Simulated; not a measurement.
# AgI: response to strain

Aim: deform AgI (equal xx and yy strain of -1 %) and compute stress, forces and field gradients with LAPW, PAW and all-electron datasets made for the crystal.

Method: DFT LDA, scalar-relativistic.

## Step 1: The structure to begin with

Symmetry: P6_3mc, No. 186, hexagonal system. The conventional cell has a = 4.580 Å, b = 4.580 Å, c = 7.510 Å, α = 90.00°, β = 90.00°, γ = 120.00°. Around Ag (site symmetry 3m) lie 4 I at 2.81 to 2.82 Å. Around I (site symmetry 3m) lie 4 Ag at 2.81 to 2.82 Å.

Structure file:

```cif
data_structure
_symmetry_space_group_name_H-M 'P6_3mc'
_symmetry_Int_Tables_number 186
_cell_length_a 4.5800
_cell_length_b 4.5800
_cell_length_c 7.5100
_cell_angle_alpha 90.000
_cell_angle_beta 90.000
_cell_angle_gamma 120.000
_cell_volume 136.43
loop_
_atom_site_label
_atom_site_type_symbol
_atom_site_symmetry_multiplicity
_atom_site_Wyckoff_symbol
_atom_site_fract_x
_atom_site_fract_y
_atom_site_fract_z
_atom_site_occupancy
Ag1 Ag 2 b 0.33333 0.66667 0.00000 1
I1 I 2 b 0.33333 0.66667 0.37500 1
```

The file gives the conventional cell by its symmetry; the runs use the cell typed in the input.

Atoms are numbered in the order of the input: Ag1, Ag2, I3, I4.

## Step 2: The deformed structure

Space group P6_3mc before, P6_3mc after.

## Step 3: LAPW, all electrons

The input, input.yaml:

```yaml
crystal:
  lattice:
    - [4.534201565, 0.0, 0.0]
    - [-2.2671007825, 3.9267337411, 0.0]
    - [0.0, 0.0, 7.51]
  atoms:
    - { symbol: Ag, position: [0.3333333333, 0.6666666667, 0.0] }
    - { symbol: Ag, position: [0.6666666667, 0.3333333333, 0.5] }
    - { symbol: I, position: [0.3333333333, 0.6666666667, 0.375] }
    - { symbol: I, position: [0.6666666667, 0.3333333333, 0.875] }
kpoints:
  mp_grid: { grid: [8, 8, 4] }
  band_path:
    path:
      - [0.0, 0.0, 0.0]
      - [0.5, 0.0, 0.0]
      - [0.3333333333, 0.3333333333, 0.0]
      - [0.0, 0.0, 0.0]
      - [0.0, 0.0, 0.5]
      - [0.5, 0.0, 0.5]
      - [0.3333333333, 0.3333333333, 0.5]
      - [0.0, 0.0, 0.5]
      - [0.5, 0.0, 0.5]
    npoints: 5
scf:
  occupations: { method: fermi_dirac, width: 0.02 }
hamiltonian:
  xc: lda
  pseudopotentials: { kind: all_electron, lapw: { basis_error: 0.001 } }
output:
  forces: true
  stress: true
  eigenvalues: true
```

Run with:

```bash
$ dft run input.yaml --threads 1 --pin off --max-ram 4096MiB --backend cpu --events-out ev --progress --plain --runs-dir out
```

The log of the run (excerpt; [...] marks lines left out):

```text
LAPW: plane waves up to 8.193 Å⁻¹, error target 1.0e-3 eV per atom; small_component_spin mean_spin; Ag in spheres of 1.406 Å, 19 of its electrons in bands, Dirac shells []; I in spheres of 1.375 Å, 25 of its electrons in bands, Dirac shells []
[...]
Pseudopotentials: kind: all_electron
Pseudopotential: Ag, LAPW, valence charge 19, Koelling and Harmon's equation, gaussian nucleus
Pseudopotential: I, LAPW, valence charge 25, Koelling and Harmon's equation, gaussian nucleus
Functional definition: SPW92
[...]
Crystal: 4 atoms, lattice volume = 133.713 Å³
Basis set: ecut = 255.7186587040252 eV, 1249 PW (Γ), exchange–correlation at level 2
Bands: 53, of which v1, the nominal top of the filled ones, is band 44 counted from 1 (43 counted from 0)
Symmetry: 12 space group operations
Space group: P63mc (ITA 186), of the structure as read, at distance tolerance 5.1e-5 Å
k-points: 30 of 256 (time reversal used)
[...]
SCF iter   1: F=—  HF=-676018.877297 eV  |F-HF|=—  |Δ(HF+E_count)|=         —  Δρ=1.12e-2  dr2=2.02e-1  ethr=2.26e-4  ⟨swp⟩=3.0  Hψ=10624  notcnv=0
[...]
SCF iter   9: F=-676018.660633 eV  HF=-676018.660633 eV  |F-HF|=1.08e-8  |Δ(HF+E_count)|=   1.25e-7  Δρ=3.21e-6  dr2=2.73e-8  ethr=2.64e-10  ⟨swp⟩=3.0  Hψ=4656  notcnv=0
[...]
NSCF: frozen V_eff on 41 k-points
SCF converged after 9 iterations
Free energy (F): -676018.660633 eV
[...]
E sigma→0 (E₀):  -676018.660633 eV
Fermi energy:    8.741037 eV
[...]
--- Forces (eV/Å), atoms counted from 1 ---
  atom   1  Ag    -0.00000000     0.00000000     0.05358146
  atom   2  Ag     0.00000000    -0.00000000     0.05358146
  atom   3  I     -0.00000000     0.00000000    -0.05357825
  atom   4  I      0.00000000    -0.00000000    -0.05357825
[...]
--- Stress (GPa, compression-positive) ---
       -1.375021       0.000000      -0.000000
        0.000000      -1.375021       0.000000
       -0.000000       0.000000      -2.088180
  P = ⅓ Tr σ = -1.6127 GPa (-16.127 kbar)
--- Band table (eV; the first three rows and the last of 30) ---
[...]
```

Run time: 1.9 min. Hardware: 1 thread of Arm Neoverse V1, shared host; peak memory 0.51 GiB.

Result: pressure -1.61 GPa; gap 1.07 eV, direct at Γ; largest force 0.054 eV/Å.

## Step 4: PAW on the default files

The input, input.yaml:

```yaml
crystal:
  lattice:
    - [4.534201565, 0.0, 0.0]
    - [-2.2671007825, 3.9267337411, 0.0]
    - [0.0, 0.0, 7.51]
  atoms:
    - { symbol: Ag, position: [0.3333333333, 0.6666666667, 0.0] }
    - { symbol: Ag, position: [0.6666666667, 0.3333333333, 0.5] }
    - { symbol: I, position: [0.3333333333, 0.6666666667, 0.375] }
    - { symbol: I, position: [0.6666666667, 0.3333333333, 0.875] }
kpoints:
  mp_grid: { grid: [8, 8, 4] }
scf:
  occupations: { method: fermi_dirac, width: 0.02 }
hamiltonian:
  xc: lda
  pseudopotentials: { kind: paw }
output:
  forces: true
  stress: true
  eigenvalues: true
  efg: { contact_densities: true }
```

Run with:

```bash
$ dft run input.yaml --threads 1 --pin off --max-ram 4096MiB --backend cpu --events-out ev --progress --plain --runs-dir out
```

The log of the run (excerpt; [...] marks lines left out):

```text
Ag, I: output.efg is read without spin–orbit coupling, which moves field gradients at and beside such atoms by some per cent and up to a factor of two; PAW files take it under magnetization.noncollinear and magnetization.spin_orbit
[...]
Pseudopotentials: kind: paw
Pseudopotential: Ag, paw, valence charge 19, recommended cutoff 420 eV (normal)
Pseudopotential: I, paw, valence charge 17, recommended cutoff 420 eV (normal)
[... 1 set-up line as earlier in the session ...]
[...]
Crystal: 4 atoms, lattice volume = 133.713 Å³
Basis set: ecut = 420 eV, 2599 PW (Γ)
Bands: 44, of which v1, the nominal top of the filled ones, is band 36 counted from 1 (35 counted from 0)
[... 2 set-up lines as earlier in the session ...]
k-points: 30 of 256 (time reversal used)
[...]
--- Stress (GPa, compression-positive) ---
       -1.382939       0.000000      -0.000000
        0.000000      -1.382939       0.000000
       -0.000000       0.000000      -2.096112
  P = ⅓ Tr σ = -1.6207 GPa (-16.207 kbar)
--- PAW observables at the nuclei: V_zz in 10²¹ V/m², potentials from the cell's mean, atoms counted from 1 ---
  atom   1  Ag V_zz =    +0.559787   η = 0.0000   by run symmetry: allowed
            electrostatic potential = -7473.954953 V   contact ρ = 944516.430390 e/Å³
  atom   2  Ag V_zz =    +0.559787   η = 0.0000   by run symmetry: allowed
            electrostatic potential = -7473.954953 V   contact ρ = 944516.430390 e/Å³
  atom   3  I  V_zz =    +0.660121   η = 0.0000   by run symmetry: allowed
            electrostatic potential = -8887.539974 V   contact ρ = 1597653.027063 e/Å³
  atom   4  I  V_zz =    +0.660121   η = 0.0000   by run symmetry: allowed
            electrostatic potential = -8887.539974 V   contact ρ = 1597653.027063 e/Å³
--- Band table (eV; the first three rows and the last of 30) ---
[...]
```

Run time: 16 s. Hardware: 1 thread of Arm Neoverse V1, shared host; peak memory 0.42 GiB.

Read from it: pressure -1.62 GPa; gap on the k mesh 1.07 eV; largest force 0.054 eV/Å; Vzz Ag1 0.56 (η = 0.00), I3 0.66 (η = 0.00) (10²¹ V/m²).

## Step 5: Datasets made for this crystal

input.yaml: that of step 4 with these lines changed.

```diff
@@ -16,3 +16,3 @@
   xc: lda
-  pseudopotentials: { kind: paw }
+  pseudopotentials: { kind: all_electron, datasets: crystal }
 output:
```

Run with:

```bash
$ dft run input.yaml --threads 1 --pin off --max-ram 4096MiB --backend cpu --events-out ev --progress --plain --runs-dir out
```

The log of the run:

```text
hamiltonian.pseudopotentials.datasets: crystal makes datasets for this crystal and solves the spheres of its atoms anew in each pass: cutoff 240.0 eV, the density's 960.0 eV; for an error of 0.50 meV an atom under PBE, 2.0 meV for the cell; an energy difference from a run of another recipe may be off by several times the error for the cell, under r2SCAN by more, where some 0.1 meV an atom stays at smaller errors; Ag in spheres of 1.376 Å, 11 of its electrons in bands, 8 on its site; I in spheres of 1.376 Å, 7 of its electrons in bands, 10 on its site; only band paths and densities of states list, in semicore columns, the levels of the semicore shells that are solved separately: 4s of Ag, 4p of Ag, 4d of I
Ag, I: output.efg is read without spin–orbit coupling, which moves field gradients at and beside such atoms by some per cent and up to a factor of two; PAW files take it under magnetization.noncollinear and magnetization.spin_orbit
Engine: dft
[... 1 set-up line as earlier in the session ...]
Pseudopotential: Ag, paw, valence charge 19, recommended cutoff 240 eV (normal), Koelling and Harmon's equation, gaussian nucleus
Pseudopotential: I, paw, valence charge 17, recommended cutoff 240 eV (normal), Koelling and Harmon's equation, gaussian nucleus
[... 1 set-up line as earlier in the session ...]
  exchange = slater_x
  correlation = pw_c
Crystal: 4 atoms, lattice volume = 133.713 Å³
Basis set: ecut = 240 eV, 1123 PW (Γ)
Bands: 22, of which v1, the nominal top of the filled ones, is band 18 counted from 1 (17 counted from 0)
[... 2 set-up lines as earlier in the session ...]
k-points: 30 of 256 (time reversal used)
Non-local potential: Ag, projectors of the file, l = 0: 1, l = 1: 1, l = 2: 2
Non-local potential: I, projectors of the file, l = 0: 1, l = 1: 1
PAW form: soft (Blöchl's): semilocal exchange-correlation on the pseudo side does not see the compensation charge
PAW one-centre angular grid: Ag, 590 points (default); XC on its mesh's 1875 points in the sphere
PAW one-centre angular grid: I, 110 points (default); XC on its mesh's 1859 points in the sphere
Initial density: superposition of atomic densities (neutral atoms: chi_scale 0, normalization atom)
Initial wavefunctions: pseudopotential atomic-orbital guess
Functional: x = slater, c = lda
iter 1 solved again at ethr=3.84e-3 eV; its pass at ethr=1.00e-1 eV (dr2=1.38e0 eV) is discarded
SCF iter   1: F=—  HF=-676019.018703 eV  |F-HF|=—  |Δ(HF+E_count)|=         —  Δρ=2.62e-2  dr2=1.15e0  ethr=3.84e-3  ⟨swp⟩=4.7  Hψ=3637  notcnv=0
preconditioner: auto → Resta (q_TF=auto, 2.192 Å⁻¹)  ε∞=6.9  [insulator: Δε(μ)=0.851 eV  Ē_g=7.959 eV  σ=0.020 eV  W_gap=1.00  n_scr=22 (ndim 8)  ℏωp=19.3 eV  f_vac=0.039  D(μ)=0.00/eV (n_scr^D=0)  ε∞_Penn≈6.9]
iter 2 solved again at ethr=3.05e-4 eV; its pass at ethr=3.20e-3 eV (dr2=1.10e-1 eV) is discarded
SCF iter   2: F=—  HF=-676018.735501 eV  |F-HF|=—  |Δ(HF+E_count)|=   2.83e-1  Δρ=8.20e-3  dr2=1.07e-1  ethr=3.05e-4  ⟨swp⟩=2.8  Hψ=3011  notcnv=0  defer=9
SCF iter   3: F=—  HF=-676018.662029 eV  |F-HF|=—  |Δ(HF+E_count)|=   7.35e-2  Δρ=3.35e-3  dr2=1.95e-2  ethr=2.97e-4  ⟨swp⟩=2.2  Hψ=1327  notcnv=0  defer=5
SCF iter   4: F=—  HF=-676018.660896 eV  |F-HF|=—  |Δ(HF+E_count)|=   1.13e-3  Δρ=1.98e-3  dr2=4.45e-3  ethr=5.42e-5  ⟨swp⟩=3.9  Hψ=1902  notcnv=0  defer=9
SCF iter   5: F=—  HF=-676018.661889 eV  |F-HF|=—  |Δ(HF+E_count)|=   9.93e-4  Δρ=9.73e-4  dr2=1.24e-3  ethr=1.24e-5  ⟨swp⟩=2.1  Hψ=1293  notcnv=0  defer=2
SCF iter   6: F=—  HF=-676018.661719 eV  |F-HF|=—  |Δ(HF+E_count)|=   1.70e-4  Δρ=2.26e-4  dr2=6.54e-5  ethr=3.44e-6  ⟨swp⟩=3.1  Hψ=1638  notcnv=0  defer=2
SCF iter   7: F=—  HF=-676018.661771 eV  |F-HF|=—  |Δ(HF+E_count)|=   5.16e-5  Δρ=1.05e-4  dr2=1.60e-5  ethr=1.82e-7  ⟨swp⟩=3.1  Hψ=1397  notcnv=0  defer=2
SCF iter   8: F=—  HF=-676018.661774 eV  |F-HF|=—  |Δ(HF+E_count)|=   2.73e-6  Δρ=2.21e-5  dr2=7.54e-7  ethr=4.44e-8  ⟨swp⟩=3.0  Hψ=1400  notcnv=0  defer=1
SCF iter   9: F=—  HF=-676018.661774 eV  |F-HF|=—  |Δ(HF+E_count)|=   7.63e-7  Δρ=8.08e-6  dr2=1.53e-7  ethr=2.09e-9  ⟨swp⟩=3.0  Hψ=1466  notcnv=0  defer=1
SCF iter  10: F=-676018.661774 eV  HF=-676018.661774 eV  |F-HF|=7.68e-9  |Δ(HF+E_count)|=   3.24e-8  Δρ=2.55e-6  dr2=1.29e-8  ethr=4.24e-10  ⟨swp⟩=2.1  Hψ=1205  notcnv=0  defer=1
SCF 1 converged in 10 iterations: F = -676018.661774 eV  dr2 = 1.29e-8
  Residual-converged pass: ⟨swp⟩=3.1  Hψ=1770  notcnv=0  max |occ|·‖R‖ = 6.6e-6 eV (tolerance 6.7e-6 eV)  dr2=1.19e-8  dr2_onsite=5.27e-9  max |Δocc| = 1.4e-16
SCF converged after 10 iterations
Free energy (F): -676018.661774 eV
Harris-Foulkes:  -676018.661774 eV  (|F-HF|=7.68e-9)
Internal energy: -676018.661774 eV  (E = F + TS)
E sigma→0 (E₀):  -676018.661774 eV
Past the cutoff: the bands carry plane waves up to 1.75 times it, of which those up to 1.5 times it add -0.000357 eV an atom, each by itself; the spheres take 0.000536 eV an atom off the energy for waves past 1.75 times it
By the cutoff:   a pressure is off by up to 0.007 GPa (1.2 times the spheres' own share and the shells' term, over an atom's volume, and 0.004 GPa: a bound that held against runs at twice the plane waves)
Past the cutoffs: a stress includes 0.0009 GPa for waves and charges beyond them, in addition to the slope of what the spheres take
In the spheres:  the bands' charges fall short by 1.0e-6 e at most (sound up to 1e-3), those of shells solved beside the bands by 1.8e-7 e (sound up to 5e-4)
Fermi energy:    8.741019 eV
--- Per-component energies (eV) ---
  The terms above E_closure are by the made datasets' own strengths, without shells solved beside the bands.
--- Forces (eV/Å), atoms counted from 1 ---
  atom   1  Ag     0.00000000     0.00000000     0.05362813
  atom   2  Ag     0.00000000    -0.00000000     0.05362813
  atom   3  I      0.00000000    -0.00000000    -0.05362463
  atom   4  I     -0.00000000     0.00000000    -0.05362463
  max |Σ_I F_I| component: 7.00e-6 eV/Å
--- Stress (GPa, compression-positive) ---
       -1.377092       0.000000      -0.000000
        0.000000      -1.377092       0.000000
       -0.000000       0.000000      -2.090461
  P = ⅓ Tr σ = -1.6149 GPa (-16.149 kbar)
  It holds what live shells' own plane waves past their cutoff add
--- PAW observables at the nuclei: V_zz in 10²¹ V/m², potentials from the cell's mean, atoms counted from 1 ---
  atom   1  Ag V_zz =    +0.566570   η = 0.0000   by run symmetry: allowed
            electrostatic potential = -7469.797442 V   contact ρ = 944497.413188 e/Å³
  atom   2  Ag V_zz =    +0.566570   η = 0.0000   by run symmetry: allowed
            electrostatic potential = -7469.797442 V   contact ρ = 944497.413188 e/Å³
  atom   3  I  V_zz =    +0.665954   η = 0.0000   by run symmetry: allowed
            electrostatic potential = -8883.239122 V   contact ρ = 1597423.311671 e/Å³
  atom   4  I  V_zz =    +0.665954   η = 0.0000   by run symmetry: allowed
            electrostatic potential = -8883.239122 V   contact ρ = 1597423.311671 e/Å³
--- Band table (eV; the first three rows and the last of 30) ---
  k-point 0: bands = ["-4.8672", "-4.5638", "3.7983", "3.7983", "3.8146", "3.8228", "3.9356", "3.9356", "4.9211", "4.9211", "5.0207", "5.0207", "5.1256", "7.4665", "7.4665", "8.0844", "8.1999", "8.1999", "9.2679", "10.6413"]
  k-point 1: bands = ["-4.8246", "-4.6102", "3.7490", "3.7730", "3.8138", "3.8138", "3.9103", "3.9103", "4.9394", "4.9394", "5.0105", "5.0105", "5.5062", "7.3664", "7.5676", "7.5676", "8.0854", "8.0854", "9.9857", "10.6842"]
  k-point 2: bands = ["-4.7193", "-4.7193", "3.7140", "3.7140", "3.8573", "3.8573", "3.8573", "3.8573", "4.9788", "4.9788", "4.9788", "4.9788", "6.3583", "6.3583", "7.8198", "7.8198", "7.8198", "7.8198", "10.6381", "10.6381"]
  k-point 29: bands = ["-4.4755", "-4.4755", "3.7311", "3.7311", "3.9774", "3.9774", "4.2274", "4.2274", "4.9223", "4.9223", "5.1507", "5.1507", "5.2866", "5.2866", "6.2106", "6.2106", "6.9495", "6.9495", "11.8554", "11.8554"]
```

Run time: 20 s. Hardware: 1 thread of Arm Neoverse V1, shared host; peak memory 0.65 GiB.

In short: pressure -1.61 GPa; gap on the k mesh 1.07 eV; largest force 0.054 eV/Å; Vzz Ag1 0.57 (η = 0.00), I3 0.67 (η = 0.00) (10²¹ V/m²).

## Step 6: Side by side

Stress (GPa, compression positive):

| method | xx | yy | zz | yz | xz | xy |
| --- | --- | --- | --- | --- | --- | --- |
| LAPW | -1.38 | -1.38 | -2.09 | 0.00 | 0.00 | 0.00 |
| PAW | -1.38 | -1.38 | -2.10 | 0.00 | 0.00 | 0.00 |
| crystal datasets | -1.38 | -1.38 | -2.09 | 0.00 | 0.00 | 0.00 |

Forces (eV/Å):

| atom | LAPW x | LAPW y | LAPW z | PAW x | PAW y | PAW z | crystal datasets x | crystal datasets y | crystal datasets z |
| --- | --- | --- | --- | --- | --- | --- | --- | --- | --- |
| Ag1 | 0.000 | 0.000 | 0.054 | 0.000 | 0.000 | 0.054 | 0.000 | 0.000 | 0.054 |
| Ag2 | 0.000 | 0.000 | 0.054 | 0.000 | 0.000 | 0.054 | 0.000 | 0.000 | 0.054 |
| I3 | 0.000 | 0.000 | -0.054 | 0.000 | 0.000 | -0.054 | 0.000 | 0.000 | -0.054 |
| I4 | 0.000 | 0.000 | -0.054 | 0.000 | 0.000 | -0.054 | 0.000 | 0.000 | -0.054 |

```
          method  pressure (GPa)  gap on the k mesh (eV)  largest force (eV/Å)  Vzz Ag1 (10²¹ V/m²)  Vzz I3 (10²¹ V/m²)  SCF cycles, by the record's count
            LAPW           -1.61                    1.07                 0.054                    –                   –                                  9
             PAW           -1.62                    1.07                 0.054                 0.56                0.66                                  7
crystal datasets           -1.61                    1.07                 0.054                 0.57                0.67                                 10
```

## Step 7: Summary of results

```
                                 quantity                                              value
                                 pressure  LAPW -1.61, PAW -1.62, crystal datasets -1.61 GPa
largest shear or deviatoric stress (LAPW)                                           0.48 GPa
```

**Reading.** The largest part of the stress beyond the pressure is 0.48 GPa in size, in the zz component; the atoms are carried along and not relaxed. No run of the undeformed cell stands beside it, so pressure and stress hold what the given cell had before the change, as far as its symmetry allows. PAW: stress within 0.01 GPa of LAPW, forces within 1 meV/Å. Crystal datasets: stress within 0.01 GPa of LAPW, forces within 1 meV/Å. Spin-orbit coupling is left out, though the cell holds I; in elements this heavy it can shift bands and gaps by tenths of an eV.

These are semilocal Kohn-Sham gaps, which aren't the measured quantity. Such gaps usually fall short of the measured ones; spin-orbit coupling, left out here, narrows gaps with I, so the two errors partly cancel.
